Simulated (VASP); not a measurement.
Crystal: ErBi.

```
Bi Er
1.0
     0.00000    3.09300    3.09300
     3.09300    0.00000    3.09300
     3.09300    3.09300    0.00000
Bi Er
1 1
Direct
  0.00000 0.00000 0.00000
  0.50000 0.50000 0.50000
```

Base run:

```yaml
Program: VASP 6.6.1
Functional: PBE
Potentials_or_basis: VASP PAW PBE potentials, release 64 (Bi_d, Er)
Cutoff: 520 eV
k_mesh: 9 × 9 × 9
Occupations: fermi-dirac, width 0.1 eV
Spin: collinear spin, typed start
Starting_moments: "[0.0, 2.79] μB"
Fixed_moment: 2.79 μB
```

Its results: pressure 5.1 GPa; net moment 2.79 μB per cell; site moments Bi +0.06; Er +2.58 μB.

Problem. The run is repeated on the same cell with these changes: fixed moment from 2.79 μB to none; moments at the start from [0.0, 2.79] to [0.0, 3.0]. What comes out?

Solution. Pressure 5.1 GPa; net moment 2.60 μB per cell; site moments Bi +0.00; Er +2.53 μB.

Caveats: the magnetic or orbital state may not be the lowest; the total moment is fixed, so each spin has its own Fermi level (some runs).

Of two timed runs behind this (PBE single point; inputs of 2 atoms), the shorter needed 4.6 min of wall time and the longer 5.9 min, on one MPI rank of Intel Xeon Platinum 8259CL (Skylake/Cascade Lake). Launch command: `mpirun -np 1 vasp_std > vasp.out`. The hosts were shared, so the times are rough.
